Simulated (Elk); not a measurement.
**Cd (Fm-3m): loss function against momentum transfer**

```yaml
crystal:
  lattice:
    - [0.00000, 2.21815, 2.21815]
    - [2.21815, 0.00000, 2.21815]
    - [2.21815, 2.21815, 0.00000]
  atoms:
    - { symbol: Cd, position: [0.00000, 0.00000, 0.00000] }
```

Level of theory, where no other is named: PBEsol, all-electron APW+lo in Elk 11.2.3 with local patches, scalar-relativistic. k mesh 10×10×10, line width of 0.190 eV, RKmax 7.5. Cell and positions are as listed in the database, not relaxed. The structure is one entry of a database and needn't be the stable phase.

Random-phase approximation with local fields up to 2.2 bohr⁻¹ and an energy cutoff (emaxrf) of 41 eV, q along [111], window to 30 eV, curves smoothed by a further Gaussian of 0.3 eV.

Question: Where does the highest loss peak inside the window lie at each momentum transfer?

Answer: 

```
q (Å⁻¹)  peak (eV)  height
  0.245       8.24    1.61
  0.491      10.40    1.32
  0.736      12.56    1.24
```

The highest peak can change from one feature to another as q grows.

Question: Tabulate −Im 1/ε(q, E).

Answer: 

```
E (eV)  q = 0.25  q = 0.49  q = 0.74
   0.8     0.011     0.013     0.009
   1.4     0.015     0.025     0.025
   2.0     0.020     0.032     0.033
   2.6     0.022     0.039     0.049
   3.2     0.020     0.050     0.056
   3.8     0.022     0.066     0.075
   4.4     0.031     0.080     0.089
   5.0     0.047     0.079     0.121
   5.6     0.074     0.075     0.129
   6.2     0.119     0.073     0.131
   6.8     0.183     0.071     0.140
   7.4     0.502     0.124     0.173
   8.0     1.456     0.370     0.207
   8.6     1.382     0.793     0.230
   9.2     1.060     0.953     0.252
   9.8     1.093     1.110     0.315
  10.4     1.093     1.316     0.483
  11.0     0.913     1.090     0.892
  11.6     0.818     0.894     1.024
  12.2     0.871     0.969     1.130
  12.8     0.763     0.905     1.180
  13.4     0.638     0.737     0.928
  14.0     0.677     0.713     0.821
  14.6     0.667     0.698     0.809
  15.2     0.665     0.681     0.823
  15.8     0.735     0.747     0.845
  16.4     0.724     0.721     0.805
  17.0     0.749     0.759     0.819
  17.6     0.666     0.679     0.759
  18.2     0.593     0.641     0.644
  18.8     0.498     0.530     0.529
  19.4     0.396     0.404     0.426
  20.0     0.346     0.369     0.429
  20.6     0.361     0.375     0.427
  21.2     0.406     0.396     0.401
  21.8     0.515     0.509     0.469
  22.4     0.666     0.646     0.619
  23.0     0.808     0.754     0.719
  23.6     0.685     0.650     0.612
  24.2     0.470     0.467     0.428
  24.8     0.382     0.387     0.370
  25.4     0.406     0.423     0.427
  26.0     0.426     0.431     0.420
  26.6     0.352     0.351     0.342
  27.2     0.349     0.347     0.341
  27.8     0.352     0.351     0.338
  28.4     0.367     0.363     0.340
  29.0     0.391     0.379     0.353
  29.6     0.419     0.417     0.389
```

Known limits: filled d bands lie too high at this level, so their transitions start too early; this read-out of Elk was held against a second program or published values on a few crystals only; spectra summed at the mesh points alone; local fields cut at few waves; the k mesh is coarse, so small wiggles aren't features, and a higher peak can lie above the window.

Time and hardware: 3 timed runs behind this took 68 to 71 s of wall time each, on one thread of Arm Neoverse V2. Launch command: `OMP_NUM_THREADS=1 elk`. The hosts were shared with other jobs, which can slow a run.
